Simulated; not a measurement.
## FeCO3: a fit and a missing row

FeCO3, R-3c, a = 4.823 Å, c = 15.345 Å. The structure is a COD entry; whether it is the stable form wasn't checked. The program: PBE+U, PAW, 420 eV, Γ-centred 6×6×6 mesh on 10 atoms, Gaussian smearing 0.02 eV; U_eff Fe 5.30 eV; collinear spin, largest moment 3.5 μB. Shape and atoms are relaxed at each volume; pressure is positive in compression.

| V (Å³/atom) | P (GPa) |
| --- | --- |
| 9.685 | 7.05 |
| 9.994 | 3.24 |
| 10.303 | 0.01 |
| 10.612 | ? |
| 10.922 | -5.02 |

Problem. Take V0 = 10.303 Å³/atom, count pressures from its P0 = 0.01 GPa, fit the third-order Birch–Murnaghan form to the other rows, and predict the missing pressure.

Solution. With the Eulerian strain f = ½[(V0/V)^(2/3) − 1] and y = (P − P0)/[3f(1 + 2f)^(5/2)], the form is the line y = B0 + 1.5 B0 (B0′ − 4) f. Rows (f, y): 0.02105, 100.6; 0.01025, 99.8; -0.01907, 96.9. Means f = 0.004077, y = 99.100; Σ(Δf)² = 0.0008620, ΣΔfΔy = 0.08070; the slope is their ratio. y = 98.72 + 93.63 f GPa, so B0 = 98.7 GPa and B0′ = 4 + 2 × (93.63)/(3 × 98.72) = 4.63. At V = 10.612, f = -0.00975, y = 97.81 and P = -2.71 GPa. The run gave -2.72 GPa, so the fit is 0.01 GPa too high, within twice the rms miss on the fitted rows (0.006 GPa).

The state reached may not be the lowest one. The program reads another magnetic order as possibly lower. Moments started parallel, and an antiferromagnetic order may lie lower.

Cost: 5 runs of about 10 core-minutes in all, on Intel Xeon Platinum 8259CL (Skylake/Cascade Lake) (shared hosts).